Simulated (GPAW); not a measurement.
Crystal: Os.

```
Os
1.0
     2.73410    0.00000    0.00000
    -1.36705    2.36780    0.00000
     0.00000    0.00000    4.31970
Os
2
Cartesian
  1.3671 0.7893 3.2398
  0.0000 1.5785 1.0799
```

| Property | Result |
| --- | --- |
| Program | GPAW 26.7.0 |
| Task | relaxation of cell and atoms |
| Functional | revPBE |
| Potentials or basis | the program's PAW data sets (release 1.2.1) made for this functional |
| Cutoff | 600 eV |
| Basis | pw |
| k mesh | 8 × 8 × 5 |
| Occupations | fermi-dirac, width 0.05 eV |
| Spin | no spin polarisation |

At the start: pressure 9.4 GPa; volume 13.98 Å³/atom.

Question: How do energy, volume and symmetry change on relaxing?

Answer: Over 4 steps the energy falls by 9.3 meV/atom and the volume is 14.30 Å³/atom (+2.3 %); space group P6_3/mmc (No. 194, to 0.05 Å).

The path:
```
step  energy change (eV)  largest force (eV/Å)  pressure (GPa)  volume (Å³)
   1              0.0000                0.0000            9.39        27.96
   2             -0.0176                0.0000            2.06        28.46
   3             -0.0186                0.0001            0.07        28.60
   4             -0.0186                0.0001            0.00        28.61
```

Final structure:
```
Os
1.0
     2.75477    0.00000    0.00000
    -1.37738    2.38570    0.00000
     0.00000    0.00000    4.35318
Os
2
Direct
  0.66667 0.33333 0.75000
  0.33333 0.66667 0.25000
```

Caveat: the real-space grid changes only in steps as the cell moves.

Run time: the revPBE cell relaxation behind this (2 atoms in its input) took 63 s (wall time) on one thread of Arm Neoverse V1. The host was shared, so the time is rough.
